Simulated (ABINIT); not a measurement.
Crystal: TePd.

```
Te Pd
1.0
     4.15210    0.00000    0.00000
    -2.07605    3.59582    0.00000
     0.00000    0.00000    5.67190
Te Pd
2 2
Cartesian
  2.0761 1.1986 4.2539
  0.0000 2.3972 1.4180
  0.0000 0.0000 2.8359
  0.0000 0.0000 0.0000
```

| Property | Result |
| --- | --- |
| Program | ABINIT 10.8.3 (patched build) |
| Task | relaxation of cell and atoms |
| Functional | r2SCAN |
| Potentials or basis | JTH PAW PBE v2.0 |
| Cutoff | 707 eV |
| k mesh | 4 × 4 × 3 |
| Occupations | fermi-dirac, width 0.05 eV |
| Spin | no spin polarisation |

At the start: pressure 4.9 GPa; volume 21.17 Å³/atom.

Question: Where does the relaxation end?

Answer: Over 4 steps the energy falls by 11.9 meV/atom and the volume is 22.11 Å³/atom (+4.4 %); space group P6_3/mmc (No. 194, to 0.05 Å).

The path:
| step | energy change (eV) | largest force (eV/Å) | pressure (GPa) | volume (Å³) |
| --- | --- | --- | --- | --- |
| 1 | 0.0000 | 0.0000 | 4.88 | 84.68 |
| 2 | -0.0289 | 0.0000 | 3.09 | 85.95 |
| 3 | -0.0477 | 0.0000 | 0.22 | 88.26 |
| 4 | -0.0476 | 0.0000 | 0.00 | 88.45 |

Final structure:
```
Te Pd
1.0
     4.21502    0.00000    0.00000
    -2.10751    3.65031    0.00000
     0.00000    0.00000    5.74850
Te Pd
2 2
Direct
  0.66667 0.33333 0.75000
  0.33333 0.66667 0.25000
  0.00000 0.00000 0.50000
  0.00000 0.00000 0.00000
```

Caveat: the k mesh is coarse (spacing up to 0.44 Å⁻¹), so the values aren't converged; the PAW data sets were made with another functional, which shifts forces and pressure a little.

Cost: a run of the r2SCAN cell relaxation behind this (4 atoms in its input) needed 5.2 min on 4 MPI ranks of Intel Xeon Platinum 8259CL (Skylake/Cascade Lake). The command was `mpirun --bind-to none -np 4 abinit run.abi > log 2>&1`. The host was shared, so the time is rough.
